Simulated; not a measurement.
All numbers below come from an electronic-structure code, DFT PBE, scalar-relativistic, plane waves, PAW. Settings: cutoff 420 eV, Γ-centred meshes spaced at most about 0.3 Å⁻¹, and about 0.25 Å⁻¹ or finer for metals (2π included), Gaussian smearing. No spin polarisation.

These are static total energies at zero pressure.

Two forms of Ti₂Ag were relaxed alike.

A.

```yaml
crystal:
  lattice:
    - [2.80058, 0.00000, 0.00000]
    - [0.00000, 2.80058, 0.00000]
    - [0.00000, 0.00000, 14.09716]
  atoms:
    - { symbol: Ti, position: [0.50000, 0.00000, 0.18115] }
    - { symbol: Ti, position: [0.50000, 0.00000, 0.68115] }
    - { symbol: Ti, position: [0.00000, 0.50000, 0.31885] }
    - { symbol: Ti, position: [0.00000, 0.50000, 0.81885] }
    - { symbol: Ag, position: [0.50000, 0.50000, 0.00000] }
    - { symbol: Ag, position: [0.00000, 0.00000, 0.50000] }
```

B.

```yaml
crystal:
  lattice:
    - [-1.47065, 1.47065, 6.02506]
    - [1.47065, -1.47065, 6.02506]
    - [1.47065, 1.47065, -6.02506]
  atoms:
    - { symbol: Ti, position: [0.32759, 0.32759, 0.00000] }
    - { symbol: Ti, position: [0.67241, 0.67241, 0.00000] }
    - { symbol: Ag, position: [0.00000, 0.00000, 0.00000] }
```

Question: Which is lower in energy, and by how much?

Answer: B is lower, by 210 meV/atom. A has space group P4_2/nmc (No. 137), 18.4 Å³/atom and no gap on its mesh; B has Ti and Ag ordered on fcc sites, space group I4/mmm (No. 139), 17.4 Å³/atom and no gap. Counting all near atoms (those within 1.25 times the shortest distance at each site), A has Ti 10, Ag 8 and B has Ti 12, Ag 12. The denser one is the lower, and pressure would at first widen the difference. In A, around Ti lie 8 Ti at 2.77–2.80 Å and 2 Ag at 2.91 Å; Ag is surrounded by 4 Ag at 2.80 Å and 4 Ti at 2.91 Å. In B, Ti is surrounded by 8 Ti at 2.80–2.94 Å and 4 Ag at 2.94 Å; Ag has 8 Ti at 2.94 Å and 4 Ag at 2.94 Å. Origin: A, invented; B, reached from a Materials Project cell.

Cells relaxed within their symmetry can be saddle points.
